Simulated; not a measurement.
**MnRh: enthalpy under pressure, worked through**

The calculation used DFT PBEsol, scalar-relativistic, plane waves, PAW. Run with 420 eV cutoff, 14×14×14 k-mesh, Gaussian smearing of 0.10 eV, collinear spin.

The relaxed crystal:

```xyz
2
Lattice="2.9876 0.0000 0.0000 0.0000 2.9876 0.0000 0.0000 0.0000 2.9876" Properties=species:S:1:pos:R:3 pbc="T T T"
Mn    0.0000    0.0000    0.0000
Rh    1.4938    1.4938    1.4938
```

Cell and atoms were relaxed at each target pressure within the start's symmetry (Pm-3m), at zero temperature; other phases can be more stable under pressure. H = E + PV with P the target; E is the free energy at the smearing used, whose derivative the pressure is, per atom and counted from zero pressure.

```csv
P (GPa),V (Å³/atom),E − E0 (meV),H − H0 (meV)
0,13.334,0.0,0.0
2,13.206,0.8,165.6
5,13.030,4.6,411.2
10,12.767,16.7,813.6
20,12.311,58.9,1595.7
40,11.601,189.2,3085.5
```

Problem. Thermodynamics gives dH/dP = V along a relaxed path. Integrate V over P by the trapezoid rule and compare with the computed enthalpies.

Solution. With 1 eV/Å³ = 160.22 GPa, each step adds the mean volume times ΔP / 160.22:
| P (GPa) | ∫V dP (meV) | H − H0 (meV) | difference (meV) |
| --- | --- | --- | --- |
| 2 | 165.7 | 165.6 | 0.0 |
| 5 | 411.3 | 411.2 | 0.1 |
| 10 | 813.8 | 813.6 | 0.2 |
| 20 | 1596.4 | 1595.7 | 0.7 |
| 40 | 3088.9 | 3085.5 | 3.4 |

V(P) curves upward, so the trapezoid rule runs high; integrating a smooth curve through the same points puts that excess at about 3.1 meV at 40 GPa, against the 3.4 meV found.

Problem. At 40 GPa, how much of the enthalpy change is stored energy and how much is the PV term?

Solution. E rises by 189 meV/atom and PV is 40 × 11.601 / 160.22 = 2896 meV/atom, so PV makes 94 % of ΔH. So between rival structures at high pressure a small difference in volume can outweigh the difference in energy: 1 % of this volume is worth 29.0 meV/atom at this pressure.

Problem. What bulk modulus do the lowest pressures give?

Solution. From the pressures that the runs reached, -2.00 GPa (13.467 Å³) and 1.99 GPa (13.206 Å³), B = −ΔP/Δln V = 3.99 / 0.0195 = 204 GPa, a mean over that range.

Time and hardware: 7 of the runs behind this (inputs of 2 atoms) took 26 to 40 s of wall time each (median 31 s), on one thread of Arm Neoverse V2 (where recorded). Among them: PBEsol cell relaxation, 27 s. Some hosts were shared, so the times are rough. The program was a development build.
